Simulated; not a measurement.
Input, command and steps of a relaxation.

```yaml
crystal:
  lattice:
    - [2.8568931411, 0.0, 0.0]
    - [0.0, 2.8568931411, 0.0]
    - [0.0, 0.0, 7.8321513891]
  atoms:
    - { symbol: Al, position: [0.0, 0.0, 0.5] }
    - { symbol: Al, position: [0.5, 0.5, 0.221476682] }
    - { symbol: Al, position: [0.5, 0.5, 0.778523318] }
    - { symbol: Cu, position: [0.0, 0.0, 0.0] }
basis:
  ecutwfc: 420
kpoints:
  mp_grid: { grid: [16, 16, 6] }
hamiltonian:
  xc: pbe
scf:
  occupations: { method: gaussian, width: 0.1 }
output:
  forces: true
  stress: true
  eigenvalues: true
relax:
  adjacent_minimum: "off"
  f_tol: 0.01
  max_steps: 30
  cell: { stress_tol: 0.1, fix: [volume] }
```

```bash
dft run input.yaml --threads 1 --pin off --max-ram 2560MiB --backend cpu --events-out ev --progress --plain --runs-dir out
```

Computed with DFT PBE, scalar-relativistic, plane waves, PAW.

The volume is held at 1.06 times that of the relaxed cell.

Of 4 frames 3 are shown, positions in Å and forces in eV/Å; the SCF threshold varies from step to step. Steps run on the plane waves of an earlier cell, with a Pulay correction in the pressure. The basis is chosen afresh for the last frame, the zero of the energies, and at times for earlier ones too; energy and pressure step there, also at an unchanged geometry.

```xyz
4
Lattice="2.8569 0.0000 0.0000 0.0000 2.8569 0.0000 0.0000 0.0000 7.8322" Properties=species:S:1:pos:R:3:forces:R:3 pbc="T T T" step=1 free_energy_over_end_meV_per_atom=0.14 pressure_GPa=-4.78
Al    0.0000    0.0000    3.9161    0.0000    0.0000    0.0000
Al    1.4284    1.4284    1.7346    0.0000    0.0000   -0.0499
Al    1.4284    1.4284    6.0975    0.0000    0.0000    0.0499
Cu    0.0000    0.0000    0.0000    0.0000    0.0000    0.0000
4
Lattice="2.8559 0.0000 0.0000 0.0000 2.8559 0.0000 0.0000 0.0000 7.8373" Properties=species:S:1:pos:R:3:forces:R:3 pbc="T T T" step=2 free_energy_over_end_meV_per_atom=0.01 pressure_GPa=-4.71
Al    0.0000    0.0000    3.9187    0.0000    0.0000    0.0000
Al    1.4280    1.4280    1.7276    0.0000    0.0000   -0.0135
Al    1.4280    1.4280    6.1097    0.0000    0.0000    0.0135
Cu    0.0000    0.0000    0.0000    0.0000    0.0000    0.0000
4
Lattice="2.8566 0.0000 0.0000 0.0000 2.8566 0.0000 0.0000 0.0000 7.8337" Properties=species:S:1:pos:R:3:forces:R:3 pbc="T T T" step=4 free_energy_over_end_meV_per_atom=0.00 pressure_GPa=-4.68
Al    0.0000    0.0000    3.9168    0.0000    0.0000    0.0000
Al    1.4283    1.4283    1.7239    0.0000    0.0000   -0.0002
Al    1.4283    1.4283    6.1098    0.0000    0.0000    0.0002
Cu    0.0000    0.0000    0.0000    0.0000    0.0000    0.0000
```

Time: 22 s on 1 thread of Intel(R) Xeon(R) 6975P-C (Granite Rapids), on a shared host, peak memory 0.52 GiB.